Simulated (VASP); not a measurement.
Input of a VASP 6.6.1 run:

The input INCAR:

```
PREC     = Accurate       # precision mode
ENCUT    = 300            # plane-wave cutoff, eV
EDIFF    = 1E-6           # SCF threshold, eV
ISMEAR   = 1              # smearing method
SIGMA    = 0.1            # smearing width, eV
LREAL    = F              # projectors in reciprocal space
LASPH    = T              # aspherical terms in the spheres
NELM     = 80             # most SCF steps
ALGO     = Normal         # electronic algorithm
ISIF     = 3              # what is computed and relaxed
LWAVE    = F              # write WAVECAR
LCHARG   = F              # write CHGCAR
GGA      = PE             # functional
IBRION   = 2              # ionic algorithm
NSW      = 90             # ionic steps
EDIFFG   = -0.01          # ionic threshold
KPAR     = 2
```

File KPOINTS:

```
regular mesh
0
Gamma
  4 4 5
```

POSCAR

```
BaSi
1.0
    2.5140000000     -5.9645000000      0.0000000000
    2.5140000000      5.9645000000      0.0000000000
    0.0000000000      0.0000000000      4.1310000000
Ba Si
2 2
Direct
    0.8600000000      0.1400000000      0.2500000000
    0.1400000000      0.8600000000      0.7500000000
    0.5620000000      0.4380000000      0.2500000000
    0.4380000000      0.5620000000      0.7500000000
```

Potentials or basis: VASP PAW PBE potentials, release 64 (Ba_sv, Si).

Launch:

```console
$ cat potpaw_PBE.64/Ba_sv/POTCAR potpaw_PBE.64/Si/POTCAR > POTCAR
$ mpirun -np 2 vasp_std > vasp.out
```

(1) What does it give for the relaxed cell?

(2) Estimate the relaxed volume.

(3) What does it give for the space group after relaxing (to 0.05 Å)?

## Answers

(1) a = 6.652 Å, b = 6.652 Å, c = 4.140 Å, α = 90.00°, β = 90.00°, γ = 135.70°.

(2) 31.99 Å³/atom.

(3) Cmcm (No. 63).

Caveat: the cutoff is under 1.25 times the usual one of these potentials, so pressure, stress and relaxed cells hold a basis-set (Pulay) error.

Timing: the PBE cell relaxation behind this (4 atoms in its input) took 40 s of wall time on 2 MPI ranks of Intel Xeon Platinum 8559C (Emerald Rapids). The host was shared, so the time is rough.
